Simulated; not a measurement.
**TiRh under changes of volume**

One of the cells (15.116 Å³/atom); the others are scaled copies at fixed shape and fractional positions:

```
CELL_PARAMETERS angstrom
3.11520 0.00000 0.00000
0.00000 3.11520 0.00000
0.00000 0.00000 3.11520
ATOMIC_POSITIONS crystal
Rh 0.00000 0.00000 0.00000
Ti 0.50000 0.50000 0.50000
```

The cell comes from a database or a generator and needn't be the stable form of this composition.

| Property | Result |
| --- | --- |
| Program | unnamed code |
| Functional | PBEsol |
| Potentials or basis | all-electron LAPW, scalar-relativistic |
| Cutoff | 283 eV (chosen from the basis error) |
| Basis error allowed | 0.0005 eV/atom |
| k mesh | 9 × 9 × 9 |
| Occupations | fermi-dirac, width 0.05 eV |
| Spin | no spin polarisation |

```tsv
volume (Å³/atom)	energy over the lowest point (meV/atom)	pressure (GPa)
14.209	3.62	4.2
14.511	0.00	-0.3
14.813	4.51	-4.4
15.116	16.29	-8.0
15.418	34.55	-11.2
15.720	?	?
16.023	87.80	-16.7
```

Question: What does the run at 15.720 Å³/atom give?

Answer: Energy over the lowest point 58.60 meV/atom; pressure -14.1 GPa.

Worked out: A Birch-Murnaghan fit of order 3 (a polynomial in V^(-2/3)) to the other rows has its minimum at 14.49 Å³/atom with B0 = V·E''(V) = 208 GPa and B' = 4.5. It gives 58.55 meV/atom at 15.720 Å³/atom, against the run's 58.60, and -dE/dV = -14.2 GPa, against -14.1.

Energies are extrapolated to zero smearing.

Cost: 6 timed runs behind this (PBEsol single point; inputs of 2 atoms) took 12 to 13 s of wall time each (median 12 s), on one thread of Arm Neoverse V1. Launch command: `dft run input.yaml --threads 1 --pin off --max-ram 3072MiB --backend cpu --events-out ev --progress --plain --runs-dir out`. The hosts were shared, so the times are rough. The program was a development build.
